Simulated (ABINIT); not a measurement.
A run of ABINIT 10.8.3 (patched build) is set up as follows.

File run.abi:

```
# Pseudopotentials
pp_dirpath "./"
pseudos "Ta.GGA_PBE-JTH.xml, P.GGA_PBE-JTH.xml"

# Structure
acell 6.166502303 6.166502303 6.166502303 Angstrom
rprim
    -0.2696017156     0.2696017156     0.9244619137
     0.2696017156    -0.2696017156     0.9244619137
     0.2696017156     0.2696017156    -0.9244619137
ntypat 2
znucl 73 15
natom 4
typat 1 1 2 2
xred
     0.7495844200     0.7495844200     0.0000000000
     0.4995844200     0.9995844200     0.5000000000
     0.1664175700     0.1664175700     0.0000000000
     0.9164175700     0.4164175700     0.5000000000

# Plane-wave basis
ecut 653.073270 eV
pawecutdg 46.0

# k points
kptopt 1
ngkpt 4 4 4
nshiftk 1
shiftk 0.0 0.0 0.0

# Exchange and correlation
ixc -497498
usekden 1
pawxcdev 0

# Bands and occupations
nband 22
occopt 3
tsmear 0.05 eV

# SCF cycle
nstep 100
tolvrs 1.0e-7

# Output
iomode 3
prtwf 0
prtden 0
prteig 0
prtebands 0
```

Potentials or basis: JTH PAW PBE v2.0.

Command:

```sh
$ abinit run.abi > log 2>&1
```

Problem. Predict the band gap on the k mesh.

Solution. None (metal or under the smearing width).

Problem. Predict the largest force.

Solution. 0.024 eV/Å.

Problem. Estimate the pressure.

Solution. 0.6 GPa.

Forces in eV/Å, atoms in the order of the input:
```
Ta   0.000  0.000 -0.024
Ta   0.000  0.000 -0.024
P    0.000  0.000  0.024
P    0.000  0.000  0.024
```

Caveat: the k mesh is coarse (spacing up to 0.67 Å⁻¹), so the values aren't converged; the PAW data sets were made with another functional, which shifts forces and pressure a little. The run has no spin-orbit coupling, so splittings on Ta are missing.

The r2SCAN single point behind this (4 atoms in its input) needed 2.5 min (wall time) on one thread of Intel Xeon Platinum 8581C (Emerald Rapids). The host was shared with other jobs.
